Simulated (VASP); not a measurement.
Set up this calculation in VASP 6.6.1, as the native input.

```
Task                   : single point
Functional             : PBE
Potentials or basis    : VASP PAW PBE potentials, release 64 (Se, Ge_d)
Cutoff                 : 520 eV
k mesh                 : 3 × 7 × 6
Occupations            : gaussian, width 0.012 eV
Spin                   : no spin polarisation
Further INCAR settings : ALGO = Fast; EDIFF = 1e-06
```

The structure of GeSe lies in POSCAR:

```
GeSe
1.0
   10.7900000000      0.0000000000      0.0000000000
    0.0000000000      3.8200000000      0.0000000000
    0.0000000000      0.0000000000      4.3800000000
Se Ge
4 4
Direct
    0.1480000000      0.2500000000      0.5030000000
    0.6480000000      0.2500000000      0.9970000000
    0.3520000000      0.7500000000      0.0030000000
    0.8520000000      0.7500000000      0.4970000000
    0.8790000000      0.2500000000      0.1060000000
    0.3790000000      0.2500000000      0.3940000000
    0.6210000000      0.7500000000      0.6060000000
    0.1210000000      0.7500000000      0.8940000000
```

One way to write it, as run:

INCAR

```
ALGO = Fast
EDIFF = 1E-6
ENCUT = 520
GGA = PE
ISIF = 2
ISMEAR = 0
LASPH = True
LCHARG = False
LREAL = False
LWAVE = False
NELM = 60
PREC = Accurate
SIGMA = 0.012
```

KPOINTS

```
k-points
0
Gamma
  3 7 6
```

Potentials or basis: VASP PAW PBE potentials, release 64 (Se, Ge_d).

Launch:

```console
$ cat potpaw_PBE.64/Se/POTCAR potpaw_PBE.64/Ge_d/POTCAR > POTCAR
$ mpirun -np 1 vasp_std > vasp.out
```

Results of the run:

The pressure is 3.3 GPa. The largest force is 0.264 eV/Å and the band gap on the k mesh is 0.63 eV, indirect (least direct gap 0.73 eV).

Caveat: an odd mesh through Γ misses points on the zone boundary, where band edges often lie.

It took 110 s on 1 thread of Intel(R) Xeon(R) 6975P-C (Granite Rapids), on a shared host, peak memory 0.39 GiB.
